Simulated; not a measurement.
# BaTiO3 (P1): a series of runs

One crystal, BaTiO3, is run at these levels: PBE+D3(BJ), PBE, PBEsol+U, r2SCAN+D3(BJ); tasks: relaxation of cell and atoms, single point.

Everything below comes from runs of the program. Logs are shortened: lines on timing, memory, paths and dates and some standing lists are left out, and cuts for length are marked.

## (1) The structure

The typed cell holds 10 atoms: a = 3.803 Å, b = 4.131 Å, c = 7.975 Å, α = 89.10°, β = 88.33°, γ = 89.36°.

## (2) Relaxation of cell and atoms, PBE+D3(BJ)

Contents of input.yaml:

```yaml
crystal:
  lattice:
    - [-3.80268156, -0.05658243, -0.02181512]
    - [-0.02191438, -0.03167986, -4.13033488]
    - [-0.11316485, -7.97351199, -0.06307272]
  atoms:
    - { symbol: Ba, position: [0.04486322, 0.90916552, 0.49511477] }
    - { symbol: Ba, position: [0.00814907, 0.9218096, 0.02441397] }
    - { symbol: Ti, position: [0.45719229, 0.52057169, 0.20538669] }
    - { symbol: Ti, position: [0.50231709, 0.47064326, 0.76225275] }
    - { symbol: O, position: [0.48144089, 0.03993233, 0.24039032] }
    - { symbol: O, position: [0.45628989, 0.07297889, 0.69356516] }
    - { symbol: O, position: [0.5380255, 0.54058565, 0.44980358] }
    - { symbol: O, position: [0.5290554, 0.55799572, 0.03050014] }
    - { symbol: O, position: [0.98202325, 0.45739828, 0.26038045] }
    - { symbol: O, position: [0.00064341, 0.50891906, 0.83819216] }
hamiltonian:
  xc: pbe
  pseudopotentials: { kind: paw }
  dispersion: d3bj
kpoints:
  mp_grid: { grid: [7, 7, 4] }
scf:
  occupations: { method: fermi_dirac, width: 0.05 }
output:
  forces: true
  stress: true
  eigenvalues: true
relax:
  f_tol: 0.01
  max_steps: 40
  cell: { stress_tol: 0.05 }
```

Potentials or basis: built-in PAW.

Launch:

```sh
$ dft run input.yaml --threads 4 --pin off --max-ram 11264MiB --backend cpu --events-out ev --progress --plain --runs-dir out
```

The program printed:

```text
Warning: RAYON_NUM_THREADS=4 ignored (pool sized by the plan → 4); use --threads N
Engine: dft, x86_64-unknown-linux-gnu
Pseudopotentials: kind: paw
Pseudopotential: Ba, paw, valence charge 10, recommended cutoff 420 eV (normal), Ba.paw
Pseudopotential: Ti, paw, valence charge 12, recommended cutoff 420 eV (normal), Ti.paw
Pseudopotential: O, paw, valence charge 6, recommended cutoff 420 eV (normal), O.paw
Functional definition: PBE
  parameter kappa = 0.804
  parameter beta = 0.06672455060314922
  exchange = pbe_x(kappa = kappa, mu = beta*pi^2/3)
  correlation = pbe_c(beta = beta)
Crystal: 10 atoms, lattice volume = 125.197 Å³
Basis set: ecut = 420 eV, 2447 PW (Γ), exchange–correlation on 54×60×108 points (8 copies of the dense FFT grid, shifted against one another)
Bands: 50, of which v1, the nominal top of the filled ones, is band 40 counted from 1 (39 counted from 0)
Symmetry: 1 space group operations
Space group: P1 (ITA 1), of the structure as read, at distance tolerance 5.0e-5 Å
k-points: 99 of 196 (time reversal used)
Non-local potential: Ba, projectors of the file, l = 0: 3, l = 1: 2, l = 2: 2, l = 3: 2
Non-local potential: Ti, projectors of the file, l = 0: 3, l = 1: 2, l = 2: 3, l = 3: 1
Non-local potential: O, projectors of the file, l = 0: 2, l = 1: 2, l = 2: 1
PAW form: soft (Blöchl's): semilocal exchange-correlation on the pseudo side does not see the compensation charge
PAW one-centre angular grid: Ba, 194 points (default); XC on 64 Gauss nodes
PAW one-centre angular grid: Ti, 590 points (default); XC on 64 Gauss nodes
PAW one-centre angular grid: O, 110 points (default); XC on 64 Gauss nodes
Initial density: superposition of atomic densities (neutral atoms: chi_scale 0, normalization atom), corrected by the library's trained network
Initial wavefunctions: pseudopotential atomic-orbital guess
Functional: x = pbe(κ = 0.804, μ = 0.2195149727645171), c = pbe(β = 0.06672455060314922)
SCF iter   1: F=—  HF=-20311.514118 eV  |F-HF|=—  |Δ(HF+E_count)|=         —  Δρ=1.03e-2  dr2=1.98e-1  ethr=1.77e-3  ⟨swp⟩=6.6  Hψ=21681  notcnv=0  defer=54
preconditioner: auto → Resta (q_TF=auto, 2.532 Å⁻¹)  ε∞=5.8  [insulator: Δε(μ)=0.429 eV  Ē_g=12.058 eV  σ=0.050 eV  W_gap=0.97  n_scr=38 (ndim 8)  ℏωp=26.5 eV  f_vac=0.004  D(μ)=0.05/eV (n_scr^D=0)  ε∞_Penn≈5.8]
SCF iter   2: F=—  HF=-20311.485962 eV  |F-HF|=—  |Δ(HF+E_count)|=   2.82e-2  Δρ=5.20e-3  dr2=5.98e-2  ethr=2.48e-4  ⟨swp⟩=2.0  Hψ=6338  notcnv=0  defer=370
SCF iter   3: F=—  HF=-20311.475326 eV  |F-HF|=—  |Δ(HF+E_count)|=   1.06e-2  Δρ=1.07e-3  dr2=2.19e-3  ethr=7.48e-5  ⟨swp⟩=2.5  Hψ=7634  notcnv=0  defer=370
SCF iter   4: F=—  HF=-20311.475082 eV  |F-HF|=—  |Δ(HF+E_count)|=   2.44e-4  Δρ=4.08e-4  dr2=2.67e-4  ethr=2.74e-6  ⟨swp⟩=2.1  Hψ=8219  notcnv=0  defer=370
SCF iter   5: F=—  HF=-20311.475072 eV  |F-HF|=—  |Δ(HF+E_count)|=   1.03e-5  Δρ=1.24e-4  dr2=2.10e-5  ethr=3.34e-7  ⟨swp⟩=2.0  Hψ=7420  notcnv=0  defer=370
SCF iter   6: F=—  HF=-20311.475154 eV  |F-HF|=—  |Δ(HF+E_count)|=   8.19e-5  Δρ=3.72e-5  dr2=2.01e-6  ethr=2.62e-8  ⟨swp⟩=2.0  Hψ=8292  notcnv=0  defer=370
SCF iter   7: F=—  HF=-20311.475155 eV  |F-HF|=—  |Δ(HF+E_count)|=   1.06e-6  Δρ=1.30e-5  dr2=2.26e-7  ethr=2.51e-9  ⟨swp⟩=2.0  Hψ=7591  notcnv=0  defer=370
SCF iter   8: F=-20311.475155 eV  HF=-20311.475155 eV  |F-HF|=5.72e-9  |Δ(HF+E_count)|=   7.50e-8  Δρ=4.59e-6  dr2=2.51e-8  ethr=1.25e-10  ⟨swp⟩=11.9  Hψ=24540  notcnv=0
SCF 1 converged in 8 iterations: F = -20311.475155 eV  dr2 = 2.51e-8
relax step   1: F+E_penalty+E_count = -20311.47515483 eV  Δ(F+E_penalty+E_count) = +0.000e0 eV  max|allowed force component| = 2.608e1 eV/Å  Δτ_max = 0.0000 Å  P = +33.100 GPa  Ω = 125.197 Å³  (8 SCF iters, dr2 threshold 1.00e-7 eV, accepted)
Crystal: 10 atoms, lattice volume = 132.117 Å³
Basis set: ecut = 420 eV, 2593 PW (Γ), exchange–correlation on 54×60×108 points (8 copies of the dense FFT grid, shifted against one another)
Initial density: handed on by an earlier stage of this run
Initial wavefunctions: those handed on with the density
iter 1 solved again at ethr=1.62e-3 eV; its pass at ethr=3.10e-3 eV (dr2=1.29e0 eV) is discarded
SCF iter   1: F=—  HF=-20318.449461 eV  |F-HF|=—  |Δ(HF+E_count)|=         —  Δρ=3.20e-2  dr2=1.30e0  ethr=1.62e-3  ⟨swp⟩=1.7  Hψ=29927  notcnv=0
[... 155 lines left out ...]
SCF iter   5: F=—  HF=-20321.843812 eV  |F-HF|=—  |Δ(HF+E_count)|=   1.95e-7  Δρ=4.61e-6  dr2=2.10e-8  ethr=4.37e-10  ⟨swp⟩=2.1  Hψ=8213  notcnv=0
SCF iter   6: F=-20321.843812 eV  HF=-20321.843812 eV  |F-HF|=1.01e-9  |Δ(HF+E_count)|=   5.35e-9  Δρ=1.91e-6  dr2=3.10e-9  ethr=2.14e-11  ⟨swp⟩=5.8  Hψ=18440  notcnv=0
SCF 14 converged in 6 iterations: F = -20321.843812 eV  dr2 = 3.10e-9
relax step  14: F+E_penalty+E_count = -20321.84381185 eV  Δ(F+E_penalty+E_count) = -2.660e-4 eV  max|allowed force component| = 2.353e-3 eV/Å  Δτ_max = 0.0053 Å  P = +0.004 GPa  Ω = 129.736 Å³  energy of the carried Pulay correction = +1.531e-4 eV  (6 SCF iters, dr2 threshold 1.71e-8 eV, accepted)
iter 1 solved again at ethr=1.12e-7 eV; its pass at ethr=3.10e-3 eV (dr2=8.96e-5 eV) is discarded
SCF iter   1: F=—  HF=-20321.844045 eV  |F-HF|=—  |Δ(HF+E_count)|=         —  Δρ=2.44e-5  dr2=2.05e-7  ethr=1.12e-7  ⟨swp⟩=3.1  Hψ=35332  notcnv=0
preconditioner: auto → Resta (q_TF=auto, 2.517 Å⁻¹)  ε∞=5.7  [insulator: Δε(μ)=2.475 eV  Ē_g=12.076 eV  σ=0.050 eV  W_gap=1.00  n_scr=38 (ndim 8)  ℏωp=26.1 eV  f_vac=0.000  D(μ)=0.00/eV (n_scr^D=0)  ε∞_Penn≈5.7]
SCF iter   2: F=—  HF=-20321.843608 eV  |F-HF|=—  |Δ(HF+E_count)|=   4.37e-4  Δρ=1.19e-5  dr2=5.36e-8  ethr=2.56e-10  ⟨swp⟩=3.1  Hψ=11955  notcnv=0
SCF iter   3: F=—  HF=-20321.843608 eV  |F-HF|=—  |Δ(HF+E_count)|=   2.84e-8  Δρ=7.88e-6  dr2=2.15e-8  ethr=6.69e-11  ⟨swp⟩=1.8  Hψ=5082  notcnv=0
SCF iter   4: F=—  HF=-20321.843608 eV  |F-HF|=—  |Δ(HF+E_count)|=   2.84e-8  Δρ=1.44e-6  dr2=1.24e-9  ethr=2.68e-11  ⟨swp⟩=2.6  Hψ=8607  notcnv=0
SCF iter   5: F=—  HF=-20321.843608 eV  |F-HF|=—  |Δ(HF+E_count)|=  7.20e-10  Δρ=3.11e-7  dr2=1.00e-10  ethr=1.55e-12  ⟨swp⟩=2.7  Hψ=8489  notcnv=0
SCF iter   6: F=-20321.843608 eV  HF=-20321.843608 eV  |F-HF|=3.64e-12  |Δ(HF+E_count)|=  1.46e-11  Δρ=1.52e-7  dr2=1.53e-11  ethr=1.00e-12  ⟨swp⟩=5.3  Hψ=17980  notcnv=0
SCF 15 converged in 6 iterations: F = -20321.843608 eV  dr2 = 1.53e-11
relax step  15: F+E_penalty+E_count = -20321.84360843 eV  Δ(F+E_penalty+E_count) = +2.034e-4 eV  max|allowed force component| = 2.359e-3 eV/Å  Δτ_max = 0.0000 Å  P = +0.004 GPa  Ω = 129.736 Å³  stress off target by 2.20e-2 GPa  SCF on the basis re-selected at this cell (its energy is not comparable with the rows above)  (6 SCF iters)
basis re-selected at this cell: Δ(F+E_penalty+E_count) = +2.034e-4 eV, ΔP = -0.000 GPa vs the last step (what re-selecting the basis moved, of the pressure what is left beyond the Pulay correction that the steps carried, after the strain that the cell walked since its last selection, with what the two solves' SCF thresholds leave and, on support functions, any second-order correction that the steps lacked; it is no measure of the basis error at this ecutwfc). This SCF's stress stands 2.20e-2 GPa from its target on what of the cell is left free (relax.cell.stress_tol is 5.00e-2 GPa) and its largest allowed force component is 2.36e-3 eV/Å (relax.f_tol is 1.00e-2 eV/Å): within both
SCF converged after 6 iterations
Free energy (F): -20321.843608 eV
Harris-Foulkes:  -20321.843608 eV  (|F-HF|=3.64e-12)
Internal energy: -20321.843608 eV  (E = F + TS)
E sigma→0 (E₀):  -20321.843608 eV
Fermi energy:    11.316760 eV
--- Per-component energies (eV) ---
  E_band       = -291.244849
  E_kinetic    = 1941.833614
  E_local      = -4263.391041  (includes V_loc(G=0)·N_el)
  E_nonlocal   = 407.813675
  E_hartree    = 1667.019487
  E_xc         = -983.140880
  E_vxc        = -1092.515700  (∫ρ·V_xc dr)
  E_paw        = -13489.811095  (= ΣΔE_a)
  E_vpaw       = -619.038886  (= ΣTr[D̂ρ^β])
  E_aug_tail   = 0.014544  (compensation charges beyond the density's cutoff)
  E_ewald      = -5599.562271
  E_disp       = -2.619642  (pairwise vdW)
  E_smearing   = -0.000000  (= −TS)
  E_closure    = -0.000000  (closes the sum)
  Σ components = -20321.843608   (vs F -20321.843608, Δ=0.00e0)
--- Forces (eV/Å), atoms counted from 1 ---
  atom   1  Ba     0.00032641     0.00060562    -0.00012161
  atom   2  Ba     0.00046553    -0.00020567     0.00005818
  atom   3  Ti    -0.00013905     0.00203369    -0.00020888
  atom   4  Ti    -0.00011563    -0.00235952    -0.00012089
  atom   5  O      0.00005004     0.00037420    -0.00007978
  atom   6  O      0.00010362    -0.00047748    -0.00019523
  atom   7  O      0.00002165    -0.00023676    -0.00008736
  atom   8  O      0.00026500    -0.00013684     0.00029543
  atom   9  O     -0.00050831     0.00060934     0.00014870
  atom  10  O     -0.00047435    -0.00021354     0.00030405
  max |Σ_I F_I| component: 7.39e-6 eV/Å
--- Stress (GPa, compression-positive) ---
        0.021841       0.001092      -0.001584
        0.001092      -0.001574      -0.005997
       -0.001584      -0.005997      -0.008299
  P = ⅓ Tr σ = 0.0040 GPa (0.040 kbar)
--- Band table (eV; the first three rows and the last of 99) ---
  k-point 0: bands = ["-46.1459", "-46.1450", "-22.4595", "-22.4114", "-22.4101", "-22.4087", "-22.4063", "-22.4050", "-14.5619", "-14.4479", "-6.8774", "-6.6662", "-6.0030", "-6.0011", "-5.9694", "-5.7387", "0.2515", "0.2521", "0.2539", "0.4082", "0.4169", "0.6409", "6.2652", "7.4596", "7.4760", "7.9048", "7.9052", "7.9070", "8.0423", "8.0905", "8.4119", "8.5144", "8.7669", "8.7692", "9.0200", "9.1550", "9.2901", "9.5682", "9.7011", "9.7017", "12.5211", "12.5309", "12.6749", "12.6880", "13.8632", "13.9752", "14.5522", "14.5893", "14.5906", "15.2730"]
  k-point 1: bands = ["-46.1458", "-46.1451", "-22.4523", "-22.4175", "-22.4104", "-22.4090", "-22.4066", "-22.4053", "-14.5456", "-14.4650", "-6.8305", "-6.6729", "-5.9972", "-5.9934", "-5.9742", "-5.7991", "0.2739", "0.2765", "0.3100", "0.3844", "0.3918", "0.5848", "6.4878", "7.5432", "7.5614", "7.6410", "7.8642", "7.8736", "8.1439", "8.1608", "8.4804", "8.5963", "8.6101", "8.6255", "8.9227", "9.2357", "9.3107", "9.3438", "9.6337", "9.6773", "12.5482", "12.6562", "12.7564", "12.7840", "13.6561", "13.7680", "14.5662", "14.5877", "14.9711", "15.5474"]
  k-point 2: bands = ["-46.1456", "-46.1452", "-22.4351", "-22.4346", "-22.4099", "-22.4096", "-22.4062", "-22.4058", "-14.5058", "-14.5055", "-6.7323", "-6.7321", "-5.9858", "-5.9855", "-5.9224", "-5.9210", "0.3283", "0.3284", "0.3329", "0.3329", "0.4480", "0.4485", "7.0449", "7.0463", "7.7266", "7.7269", "7.7449", "7.7451", "8.3423", "8.3433", "8.3631", "8.3642", "8.6834", "8.6842", "8.8977", "8.8978", "9.4475", "9.4477", "9.4820", "9.4821", "12.6093", "12.6098", "13.1790", "13.1796", "13.2734", "13.2741", "14.5809", "14.5814", "15.6205", "15.6211"]
  k-point 98: bands = ["-46.1448", "-46.1441", "-22.4545", "-22.4526", "-22.4484", "-22.4176", "-22.4155", "-22.4139", "-14.4285", "-14.3770", "-6.7089", "-6.3450", "-5.9457", "-5.9295", "-5.8964", "-5.8149", "0.0848", "0.1215", "0.2512", "0.4011", "0.4598", "0.5667", "6.1422", "6.2734", "6.5840", "6.6740", "7.1120", "7.4659", "7.4745", "7.5980", "7.6320", "7.8458", "8.1953", "8.5923", "8.9516", "9.1366", "9.2034", "9.2277", "9.3431", "9.9083", "13.0674", "13.7550", "13.8105", "13.9126", "13.9590", "14.2000", "15.1830", "15.7134", "16.5274", "17.4628"]
--- Relaxed structure (12 steps of the walk, 12 accepted, 3 SCFs on fresh bases) ---
  F+E_penalty+E_count = -20321.84360843 eV   max|allowed force component| = 2.359e-3 eV/Å   (the final SCF, on the basis selected at the relaxed cell)
  cell:  # Å, volume = 129.7361 Å³
    - [-4.015421481401313, -0.006320863613677027, -0.006266665784389728]
    - [-0.006835105405944921, -0.007010841740903082, -4.019722320969601]
    - [-0.013177336701860637, -8.037797205860596, -0.013384939245754214]
  atoms:
    - { symbol: Ba, position: [-0.006824705549016674, 0.9928692993760794, 0.49647042388254053] }
    - { symbol: Ba, position: [-0.006820191142170634, 0.9928761067066222, -0.003535531954069785] }
    - { symbol: Ti, position: [0.48080767022655346, 0.4801720817397743, 0.24016590280090958] }
    - { symbol: Ti, position: [0.4808128231249809, 0.4801794545500287, 0.7401256962859296] }
    - { symbol: O, position: [0.506185813626029, 0.014127232266386534, 0.25316396441245315] }
    - { symbol: O, position: [0.5061903909702196, 0.01412656466492274, 0.753126207187985] }
    - { symbol: O, position: [0.5062153281229287, 0.5063420070387575, 0.507007003136933] }
    - { symbol: O, position: [0.5062202139971042, 0.5063525901146817, 0.007023156109537124] }
    - { symbol: O, position: [1.0136052431217175, 0.5064733968227124, 0.2532452796800832] }
    - { symbol: O, position: [0.013607423501653695, 0.5064812667200347, 0.7532078884576972] }
```

It took 7.7 min on 4 threads of Intel Xeon at 2.50GHz (Skylake/Cascade Lake), shared host; peak memory 0.83 GiB.

What came out:

```yaml
Free_energy: -20321.8436 eV
Relaxed_volume: 12.97 Å³/atom
Relaxed_cell: a = 4.015 Å, b = 4.020 Å, c = 8.038 Å, α = 89.80°, β = 89.82°, γ = 89.81°
Space_group_after_relaxing_to_0.05_Å: R3m (No. 160)
Energy_gained_by_relaxing: 1036.8 meV/atom
Ionic_steps: 15
Pressure_after_relaxing: 0.0 GPa
Band_gap_on_the_k_mesh: 2.47 eV, indirect (least direct gap 2.67 eV)
```

Forces in eV/Å, atoms in the order of the input:
```
Ba   0.000  0.001  0.000
Ba   0.000  0.000  0.000
Ti   0.000  0.002  0.000
Ti   0.000 -0.002  0.000
O    0.000  0.000  0.000
O    0.000  0.000  0.000
O    0.000  0.000  0.000
O    0.000  0.000  0.000
O   -0.001  0.001  0.000
O    0.000  0.000  0.000
```

The path:
```csv
step,energy change (eV),largest force (eV/Å),volume (Å³)
1,0.0000,26.6164,125.20
2,-6.6779,10.6888,132.12
3,-9.3356,3.1645,131.95
4,-10.1584,1.2112,132.14
5,-10.3336,0.1072,129.69
6,-10.3365,0.0521,129.29
7,-10.3362,0.0377,129.52
8,-10.3368,0.0582,129.48
9,-10.3374,0.0018,129.45
10,-10.3654,0.0020,129.45
11,-10.3671,0.0032,129.68
12,-10.3669,0.0132,129.78
13,-10.3684,0.0133,129.78
14,-10.3687,0.0024,129.74
15,-10.3685,0.0024,129.74
```

Final structure:
```yaml
crystal:
  lattice:
    - [-4.01542, -0.00632, -0.00627]
    - [-0.00684, -0.00701, -4.01972]
    - [-0.01318, -8.03780, -0.01338]
  atoms:
    - { symbol: Ba, position: [0.99318, 0.99287, 0.49647] }
    - { symbol: Ba, position: [0.99318, 0.99288, 0.99646] }
    - { symbol: Ti, position: [0.48081, 0.48017, 0.24017] }
    - { symbol: Ti, position: [0.48081, 0.48018, 0.74013] }
    - { symbol: O, position: [0.50619, 0.01413, 0.25316] }
    - { symbol: O, position: [0.50619, 0.01413, 0.75313] }
    - { symbol: O, position: [0.50622, 0.50634, 0.50701] }
    - { symbol: O, position: [0.50622, 0.50635, 0.00702] }
    - { symbol: O, position: [0.01361, 0.50647, 0.25325] }
    - { symbol: O, position: [0.01361, 0.50648, 0.75321] }
```

Caveat: odd divisions of the mesh miss points on the zone boundary, where band edges often lie, so the gap on the mesh can be too wide; the plane-wave basis is chosen anew once the cell has moved, so the energies of steps on either side of that aren't comparable; the pressure holds a Pulay correction of +0.5 GPa for the finite cutoff; spin-orbit coupling is left out, which moves the levels of the heavy elements.

## (3) Single point, PBE

input.yaml, as its differences from that of step 2:

```diff
@@ -19,3 +19,2 @@
   pseudopotentials: { kind: paw }
-  dispersion: d3bj
 kpoints:
@@ -24,2 +23,4 @@
   occupations: { method: fermi_dirac, width: 0.05 }
+basis:
+  ecutwfc: "300 eV"
 output:
@@ -28,5 +29 @@
   eigenvalues: true
-relax:
-  f_tol: 0.01
-  max_steps: 40
-  cell: { stress_tol: 0.05 }
```

Potentials or basis: built-in PAW.

Launch:

```sh
$ dft run input.yaml --threads 4 --pin off --max-ram 11264MiB --backend cpu --events-out ev --progress --plain --runs-dir out
```

The program printed:

```text
Warning: basis.ecutwfc = 300 eV is below the records' recommended 420 eV, and the density's cutoff is lower with it unless basis.ecutrho_ratio is high enough to keep the records' density cutoff: compare with a run at a higher cutoff
Warning: RAYON_NUM_THREADS=4 ignored (pool sized by the plan → 4); use --threads N
[... 79 lines left out ...]
  k-point 1: bands = ["-46.6097", "-44.4404", "-23.0088", "-22.8414", "-22.7969", "-22.5203", "-20.4729", "-20.4006", "-14.2294", "-13.2076", "-7.3812", "-6.7844", "-6.5163", "-5.4578", "-4.6213", "-4.1818", "0.2371", "0.4528", "1.0307", "1.5354", "1.7199", "1.9284", "5.3908", "5.8981", "6.1331", "7.1434", "7.3194", "7.4875", "7.7981", "7.9112", "8.2180", "8.7705", "8.9603", "9.3694", "9.9477", "10.3575", "10.4406", "10.5517", "11.2591", "11.7200", "12.1595", "13.2347", "13.8424", "13.9986", "14.1852", "14.6599", "15.9552", "16.3385", "16.5121"]
  k-point 2: bands = ["-46.6096", "-44.4403", "-23.0086", "-22.8402", "-22.7961", "-22.5206", "-20.4721", "-20.4005", "-14.2270", "-13.2114", "-7.3760", "-6.7486", "-6.5380", "-5.4729", "-4.6234", "-4.1903", "0.2378", "0.4510", "1.0457", "1.5125", "1.7243", "1.9366", "5.4237", "5.8906", "6.1810", "7.1221", "7.3247", "7.4259", "7.8656", "7.9179", "8.2158", "8.8609", "8.9297", "9.3261", "9.9637", "10.2636", "10.4452", "10.5527", "11.2688", "11.7069", "12.1444", "13.2391", "13.8450", "13.9754", "14.1711", "14.6808", "15.9626", "16.4248", "16.6039"]
  k-point 98: bands = ["-46.6074", "-44.4376", "-23.0113", "-22.8781", "-22.8188", "-22.5117", "-20.5559", "-20.4121", "-14.0126", "-13.0039", "-7.2177", "-6.9019", "-6.6656", "-5.0647", "-4.8123", "-4.3543", "0.1226", "0.4708", "0.7609", "1.3642", "1.6176", "1.8083", "5.2511", "5.5723", "6.1850", "6.7515", "7.0434", "7.3084", "7.7005", "7.7546", "8.0881", "8.5583", "9.0289", "9.3807", "9.6702", "9.9232", "10.5187", "10.9137", "11.2609", "11.5977", "12.6880", "12.9132", "13.5776", "13.9443", "14.7083", "15.3015", "16.1622", "16.5664", "17.0664"]
```

Wall time 18 s (4 threads of Intel Xeon at 2.50GHz (Skylake/Cascade Lake), shared host); peak memory 0.6 GiB.

What came out:

- Free energy: -20305.7839 eV
- Pressure: 36.2 GPa
- Largest force: 26.580 eV/Å
- Band gap on the k mesh: 0.33 eV, indirect (least direct gap 0.44 eV)

Forces on the atoms (eV/Å):
```
Ba    1.939   2.249  -1.864
Ba    0.648  -0.418  -5.829
Ti    2.401 -26.020   4.869
Ti   -0.070   2.254   0.597
O    -0.165   1.440   1.702
O    -1.689  -3.270   0.090
O     0.358  -5.658   0.553
O    -2.394  23.551  -0.757
O    -0.530   2.195  -0.884
O    -0.499   3.677   1.524
```

Levels at points of the mesh, in eV from the valence-band top:
| k point | band 38 | band 39 | band 40 | band 41 | band 42 | band 43 |
| --- | --- | --- | --- | --- | --- | --- |
| (0.00, 0.00, 0.00) | -1.26 | -0.56 | -0.08 | 0.36 | 1.43 | 2.04 |
| (0.00, 0.00, -0.50) | -1.26 | -0.54 | -0.11 | 0.33 | 1.43 | 2.03 |

Caveat: the pressure on the cell as given is tens of GPa; odd divisions of the mesh miss points on the zone boundary, where band edges often lie, so the gap on the mesh can be too wide; the pressure holds a Pulay correction of +23.8 GPa for the finite cutoff; spin-orbit coupling is left out, which moves the levels of the heavy elements; forces of over 1 eV/Å show positions far from the minimum, so gaps and moduli don't describe the material at rest; the cutoff lies under the one recommended for these potentials.

(Continued in part 2 of 2.)
